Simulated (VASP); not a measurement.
# AlP (F-43m) in VASP: notebook, part 3 of 4

VASP 6.6.1. The steps go on from the part before.

**4. G0W0 quasiparticle levels, PBE**

Input file POSCAR:

```
AlP
1.0
    0.0000000000      2.7255000000      2.7255000000
    2.7255000000      0.0000000000      2.7255000000
    2.7255000000      2.7255000000      0.0000000000
P Al
1 1
Direct
    0.7500000000      0.7500000000      0.7500000000
    0.0000000000      0.0000000000      0.0000000000
```

Input file INCAR.step1:

```
PREC = Accurate
ENCUT = 450
EDIFF = 1E-8
ISMEAR = 0
SIGMA = 0.01
LREAL = False
LASPH = True
NELM = 60
ALGO = Normal
LWAVE = True
LCHARG = False
GGA = PE
```

Input file INCAR.step2:

```
PREC = Accurate
ENCUT = 450
EDIFF = 1E-8
ISMEAR = 0
SIGMA = 0.01
LREAL = False
LASPH = True
NELM = 1
ALGO = Exact
LWAVE = True
LCHARG = False
GGA = PE
NBANDS = 52
LOPTICS = True
ISTART = 1
```

Input file INCAR.step3:

```
PREC = Accurate
ENCUT = 450
EDIFF = 1E-8
ISMEAR = 0
SIGMA = 0.01
LREAL = False
LASPH = True
ALGO = EVGW0
LWAVE = False
LCHARG = False
GGA = PE
NELMGW = 1
NBANDS = 52
ENCUTGW = 200
NOMEGA = 48
PRECFOCK = Fast
ISTART = 1
NBANDSGW = 12
```

Input file KPOINTS:

```
Automatic mesh
0
Gamma
  3 3 3
```

Potentials or basis: VASP PAW PBE potentials, release 64 (P_GW, Al_GW).

Launch:

```bash
$ cat potpaw_PBE.64/P_GW/POTCAR potpaw_PBE.64/Al_GW/POTCAR > POTCAR
$ cp INCAR.step1 INCAR
$ mpirun -np 1 vasp_std > vasp.out
$ cp INCAR.step2 INCAR
$ mpirun -np 1 vasp_std > vasp.out
$ cp INCAR.step3 INCAR
$ mpirun -np 1 vasp_std > vasp.out
```

OUTCAR:

```text
PREC = Accurate
   ENCUT = 450
   EDIFF = 1E-8
   ISMEAR = 0
   LREAL = False
   LASPH = True
   GGA = PE
   NELMGW = 1
   ENCUTGW = 200
   PRECFOCK = Fast
   ISTART = 1

 Found      4 irreducible k-points:

 Following reciprocal coordinates:
            Coordinates               Weight
  0.000000  0.000000  0.000000      1.000000
  0.333333  0.000000  0.000000      8.000000
  0.333333  0.333333  0.000000      6.000000
 -0.333333  0.333333  0.000000     12.000000
   k-points           NKPTS =      4   k-points in BZ     NKDIM =     27   number of bands    NBANDS=     52
   number of dos      NEDOS =    301   number of ions     NIONS =      2
   total plane-waves  NPLWV =  21952
   dimension x,y,z NGX =    28 NGY =   28 NGZ =   28
   dimension x,y,z NGXF=    56 NGYF=   56 NGZF=   56
   ions per type =               1   1
   NGX,Y,Z   is equivalent  to a cutoff of  12.08, 12.08, 12.08 a.u.
   NGXF,Y,Z  is equivalent  to a cutoff of  24.15, 24.15, 24.15 a.u.
 SYSTEM =  unknown system
   PREC   = accura    normal or accurate (medium, high low for compatibility)
   ISTART =      1    job   : 0-new  1-cont  2-samecut
   ICHARG =      0    charge: 1-file 2-atom 10-const
   ISPIN  =      1    spin polarized calculation?
   LNONCOLLINEAR =      F non collinear calculations
   LSORBIT =      F    spin-orbit coupling
   LASPH  =      T    aspherical Exc in radial PAW
   ENCUT  =  450.0 eV  33.07 Ry    5.75 a.u.   6.67  6.67  6.67*2*pi/ulx,y,z
   NELM   =     60;   NELMIN=  2; NELMDL=  0     # of ELM steps
   EDIFF  = 0.1E-07   stopping-criterion for ELM
   LREAL  =      F    real-space projection
   EDIFFG = 0.1E-06   stopping-criterion for IOM
   NSW    =      0    number of steps for IOM
   IBRION =     -1    ionic relax: 0-MD 1-quasi-New 2-CG
   NFREE  =      0    steps in history (QN), initial steepest desc. (CG)
   ISIF   =      0    stress and relaxation
   ISYM   =      3    0-nonsym 1-usesym 2-fastsym
   POTIM  = 0.5000    time-step for ionic-motion
   TEBEG  =    0.0;   TEEND  =   0.0 temperature during run
   PSTRESS=    0.0 pullay stress
   NELECT =       8.0000    total number of electrons
   NUPDOWN=      -1.0000    fix difference up-down
   EMIN   =  10.00;   EMAX   =-10.00  energy-range for DOS
   EFERMI =   0.00;   METHOD = LEGACY
   ISMEAR =     0;   SIGMA  =   0.01  broadening in eV -4-tet -1-fermi 0-gaus
   EFERMI_NEDOS =   21; number of points for ismear=-14 and -15
   IALGO  =     38    algorithm
   IMIX   =      4    mixing-type and parameters
     AMIX     =   0.40;   BMIX     =  1.00
     AMIX_MAG =   1.60;   BMIX_MAG =  1.00
  volume/ion in A,a.u.               =      20.25       136.63
  Fermi-wavevector in a.u.,A,eV,Ry     =   0.953488  1.801831 12.369596  0.909140
  Thomas-Fermi vector in A             =   2.082148
   LORBIT       =      0    0 simple, 1 ext, 2 COOP (PROOUT), +10 PAW based schemes
   GGA     = PE    functional components
   LHFCALC =     T    Hartree Fock is set to
   PRECFOCK=fast      Normal, Fast or Accurate (Low or Medium for compatibility)
   ENCUT4O =  -1.0   cutoff for four orbital integrals eV
   NKREDX  =     1    reduce k-point grid by
   NKREDY  =     1    reduce k-point grid by
   NKREDZ  =     1    reduce k-point grid by
   AEXX    =    1.0000 exact exchange contribution
   HFSCREEN=    0.0000 screening length (either q_TF or 0.3 A-1)
   HFSCREENC=   0.0000 screening length for correlation (either q_TF or 0.3 A-1)
   ENCUTFOCK=  -1.0 apply spherical cutoff to Coloumb kernel
   IVDW    =     0    specifies the selected vdW correction
   LEPSILON=     F    determine dielectric tensor
   LRPA    =     F    only Hartree local field effects (RPA)
   LRPAFORCE           =     F    calculate RPA forces
   ENCUTGW             = 200.0    cutoff for response function in eV
   ENCUTGWSOFT         = 160.0    soft cutoff for Coulomb kernel in GW response function in eV
   ENCUTLF             =  -1.0    cutoff for local field effects
   NELMGW              =     1    number of iterations in solving QP/BSE equation
   NELMHF              =     1    number of iterations in the inner HF iteration
   NKREDLFX            =     1    NKREDLFY  =   1   NKREDLFZ  =   1
 non-spin polarized calculation
 Gauss-broadening in eV      SIGMA  =   0.01
  energy-cutoff  :      450.00
  volume of cell :       40.49
 maximum number of plane-waves:       893
 NGX is ok and might be reduce to    28
  NGX = 16; NGY = 16; NGZ = 16
   NGX = 13   NGY = 13   NGZ = 13
 maximum number of plane-waves:       266

 QP shifts <psi_nk| G(iteration)W_0 |psi_nk>: iteration 1
 for sc-GW calculations column KS-energies equals QP-energies in previous step
 and V_xc(KS)=  KS-energies - (<T + V_ion + V_H > + <T+V_H+V_ion>^1  + <V_x>^1)

 k-point   1 :       0.0000    0.0000    0.0000
  band No.  KS-energies  QP-energies   sigma(KS)   V_xc(KS)     V^pw_x(r,r')   Z            occupation Imag(sigma)

      1      -7.5325      -8.0388     -11.7398     -11.0661     -18.3884       0.7515       2.0000       1.4134
      2       4.0186       3.5873     -12.5490     -11.9873     -14.4720       0.7678       2.0000       0.0713
      3       4.0186       3.5873     -12.5490     -11.9873     -14.4720       0.7678       2.0000       0.0713
      4       4.0186       3.5873     -12.5490     -11.9873     -14.4720       0.7678       2.0000       0.0713
      5       7.3455       7.7942      -9.5460     -10.1275      -5.2000       0.7717       0.0000      -0.1002
      6       8.5126       9.0096      -8.9938      -9.6479      -4.7204       0.7598       0.0000      -0.1016
      7       8.5126       9.0096      -8.9938      -9.6479      -4.7204       0.7598       0.0000      -0.1016
      8       8.5126       9.0096      -8.9938      -9.6479      -4.7204       0.7598       0.0000      -0.1016
      9      12.7747      13.3982      -9.1196      -9.9378      -4.1382       0.7620       0.0000      -0.1761
     10      12.7747      13.3982      -9.1196      -9.9378      -4.1382       0.7620       0.0000      -0.1761
     11      14.2953      14.3795      -7.6167      -7.7231      -2.1975       0.7924       0.0000      -0.4108
     12      16.2347      16.3642      -7.8158      -7.9861      -2.0547       0.7601       0.0000      -0.5995

 k-point   2 :       0.3333    0.0000    0.0000
  band No.  KS-energies  QP-energies   sigma(KS)   V_xc(KS)     V^pw_x(r,r')   Z            occupation Imag(sigma)

      1      -6.4231      -6.8046     -12.0058     -11.4445     -18.3317       0.6797       2.0000       1.0840
      2      -0.3697      -0.9693     -11.2869     -10.4656     -14.3445       0.7299       2.0000       0.1856
      3       3.3930       2.9218     -12.3260     -11.7084     -14.3647       0.7630       2.0000       0.0709
      4       3.3930       2.9218     -12.3260     -11.7084     -14.3647       0.7630       2.0000       0.0709
      5       7.0417       7.4730      -9.0910      -9.6493      -4.9779       0.7724       0.0000      -0.0880
      6       8.9975       9.4602      -8.8366      -9.4455      -4.4446       0.7599       0.0000      -0.1113
      7       8.9975       9.4602      -8.8366      -9.4455      -4.4446       0.7599       0.0000      -0.1113
      8      11.9581      12.2339      -9.1383      -9.5116      -3.9971       0.7389       0.0000      -0.2337
      9      13.0822      13.5816      -9.0666      -9.7322      -3.9048       0.7505       0.0000      -0.2588
     10      13.0822      13.5816      -9.0666      -9.7322      -3.9048       0.7505       0.0000      -0.2588
     11      14.3335      14.4989      -8.0891      -8.3012      -2.6728       0.7798       0.0000      -0.3959
     12      19.3092      19.6412      -8.7061      -9.1573      -2.4778       0.7360       0.0000      -0.7436

 k-point   3 :       0.3333    0.3333    0.0000
  band No.  KS-energies  QP-energies   sigma(KS)   V_xc(KS)     V^pw_x(r,r')   Z            occupation Imag(sigma)

      1      -6.0259      -6.4106     -12.1443     -11.5766     -18.3027       0.6776       2.0000       0.9784
      2      -0.0355      -0.5861     -11.6577     -10.9059     -14.6450       0.7324       2.0000       0.1731
      3       2.2577       1.7119     -11.8624     -11.1367     -14.1656       0.7521       2.0000       0.0870
      4       2.2577       1.7119     -11.8624     -11.1367     -14.1656       0.7521       2.0000       0.0870
      5       6.1650       6.4122      -8.2869      -8.6047      -4.3766       0.7779       0.0000      -0.0817
      6       7.1497       7.4888      -8.5221      -8.9580      -4.4708       0.7777       0.0000      -0.0867
      7      12.4416      12.9948      -9.6653     -10.4213      -4.4706       0.7316       0.0000      -0.2427
      8      12.4416      12.9948      -9.6653     -10.4213      -4.4706       0.7316       0.0000      -0.2427
      9      13.6936      14.2195      -9.9440     -10.6444      -4.5671       0.7508       0.0000      -0.3035
     10      14.8508      15.4520      -9.2993     -10.1043      -3.8651       0.7469       0.0000      -0.3534
     11      18.3876      18.8515      -9.3272      -9.9633      -2.9702       0.7292       0.0000      -0.7743
     12      18.3876      18.8515      -9.3272      -9.9633      -2.9702       0.7292       0.0000      -0.7743

 k-point   4 :      -0.3333    0.3333    0.0000
  band No.  KS-energies  QP-energies   sigma(KS)   V_xc(KS)     V^pw_x(r,r')   Z            occupation Imag(sigma)

      1      -5.3117      -5.6841     -12.6047     -12.0561     -18.5217       0.6788       2.0000       0.8575
      2      -0.9402      -1.5424     -11.2484     -10.4171     -14.5550       0.7243       2.0000       0.2108
      3       0.4339      -0.1820     -10.9888     -10.1583     -13.5865       0.7417       2.0000       0.1338
      4       2.5228       1.9970     -11.9729     -11.2765     -14.1946       0.7550       2.0000       0.0821
      5       6.7839       7.0725      -8.4118      -8.7830      -4.3897       0.7774       0.0000      -0.0862
      6      10.4000      10.8496      -9.4640     -10.0455      -4.9274       0.7732       0.0000      -0.1498
      7      11.5511      12.0439      -9.1664      -9.8324      -4.1493       0.7399       0.0000      -0.2126
      8      11.8214      12.3941      -9.8824     -10.6622      -5.0235       0.7345       0.0000      -0.1879
      9      12.9114      13.4292      -9.1198      -9.8046      -4.0419       0.7561       0.0000      -0.2417
     10      12.9183      13.2765      -8.8484      -9.3301      -3.2712       0.7434       0.0000      -0.3231
     11      19.2473      19.5090      -8.3859      -8.7317      -2.4092       0.7568       0.0000      -0.7254
     12      19.7016      19.9038      -8.4466      -8.7127      -2.3057       0.7600       0.0000      -0.8345
```

Wall time 24 s (1 thread of Intel Xeon Platinum 8259CL at 2.50GHz (Skylake/Cascade Lake), shared host); peak memory 0.26 GiB.

These settings aren't checked as converged: the numbers below hold their error.

Results:

| Quantity | Value |
| --- | --- |
| Band gap on the k mesh, mean-field level | 2.15 eV, indirect (least direct gap 3.33 eV) |
| Quasiparticle gap | 2.82 eV |
| Least direct quasiparticle gap | 4.21 eV |

Caveat: the k mesh is coarse (spacing up to 0.67 Å⁻¹), so the values aren't converged; bands, screening cutoff and mesh are small and nothing is extrapolated, so the quasiparticle values aren't converged; an odd mesh through Γ misses points on the zone boundary, where band edges often lie.

[end of part 3 of 4]
